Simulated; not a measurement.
CuI, one cell by several methods

```
CELL_PARAMETERS angstrom
4.43930 0.00000 0.00000
-2.21965 3.84455 0.00000
0.00000 0.00000 7.09000
ATOMIC_POSITIONS crystal
Cu 0.33333 0.66667 0.00000
Cu 0.66667 0.33333 0.50000
I 0.33333 0.66667 0.38500
I 0.66667 0.33333 0.88500
```

Atoms are numbered in the order listed.

Conventional cell: a = 4.439 Å, b = 4.439 Å, c = 7.090 Å, α = 90.00°, β = 90.00°, γ = 120.00°. Cu (atom 1) is surrounded by 4 I at 2.69 to 2.73 Å. I (atom 3) has 4 Cu at 2.69 to 2.73 Å as nearest neighbours.

The cell comes from COD entry 9008867, which wasn't checked; take it as a given geometry. The listed cell was then made from it by scaling, straining or moving an atom.

Spin–orbit coupling is left out, though it moves levels of the heavy atoms by tenths of an eV or more.

Levels of theory: DFT, PBEsol, PAW with the program's default frozen-core files, scalar-relativistic; DFT, PBEsol, all-electron PAW with datasets made for the crystal, scalar-relativistic; DFT, PBEsol, all-electron LAPW, scalar-relativistic.

For PAW: a Γ-centred 11×11×6 k mesh, Fermi–Dirac smearing of 0.03 eV, cutoff 420 eV, no spin polarisation; the PAW files were made with PBE, and the program remakes their frozen cores for this functional. The crystal-made all-electron datasets (AE datasets) take a cutoff of 220 eV at this cell. LAPW targets a basis error of 1 meV/atom. The runs share mesh, smearing and spin set-up. Plane-wave (PAW) pressures include the program's estimate of the Pulay term.

Stress and pressure are positive in compression.

The change that made this cell: equal xx and yy strain of +3 %.

Spin–orbit coupling is left out, which moves gradients at and beside heavy atoms by some per cent and at worst by a factor of two.

```tsv
quantity	PAW	AE datasets	LAPW
pressure (GPa)	-4.83	-4.82	-4.82
stress xx (GPa)	-5.13	-5.12	-5.12
stress zz (GPa)	-4.22	-4.21	-4.21
force on Cu1, z (eV/Å)	0.067	0.067	0.067
force on I3, z (eV/Å)	-0.067	-0.067	-0.067
band gap (eV)	0.866	0.867	0.867
field gradient Vzz at Cu1 (10²¹ V/m²)	0.13	0.12	–
field gradient Vzz at I3 (10²¹ V/m²)	-3.72	-3.72	–
```

Timing: 3 timed runs behind this (inputs of 4 atoms) took 20 s to 1.7 min of wall time each, on one thread of Intel Xeon 6975P-C (Granite Rapids). Launch command: `dft run input.yaml --threads 1 --pin off --max-ram 6144MiB --backend cpu --events-out ev --progress --plain --runs-dir out`. The hosts were shared with other jobs. The program was a development build.
